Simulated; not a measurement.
Input and command of a plane-wave DFT calculation:

```yaml
crystal:
  lattice:
    - [0.0, 3.3174249912, 3.3174249912]
    - [3.3174249912, 0.0, 3.3174249912]
    - [3.3174249912, 3.3174249912, 0.0]
  atoms:
    - { symbol: In, position: [0.0395638184, -0.0395638184, 0.0395638184] }
    - { symbol: Sb, position: [0.7126918651, 0.7873081349, 0.7126918651] }
basis:
  ecutwfc: 420
kpoints:
  mp_grid: { grid: [16, 16, 16] }
hamiltonian:
  xc: pbe
scf:
  occupations: { method: gaussian, width: 0.15 }
output:
  forces: true
  stress: true
  eigenvalues: true
```

```bash
dft run input.yaml --threads 2 --pin off --max-ram 5120MiB --backend cpu --events-out ev --progress --plain --runs-dir out
```

Processor: Arm Neoverse V2, 2 threads, on a host shared with other jobs.

Q: How long does it run, and how much memory does it take?

A: About 37 s on 2 threads of Arm Neoverse V2, with other jobs on the host, peak memory 1 GiB. It solves 18 bands at 621 k points (the mesh reduced by the symmetry that the task leaves, which can be less than the crystal's) with about 1411 plane waves, in 8 SCF iterations.
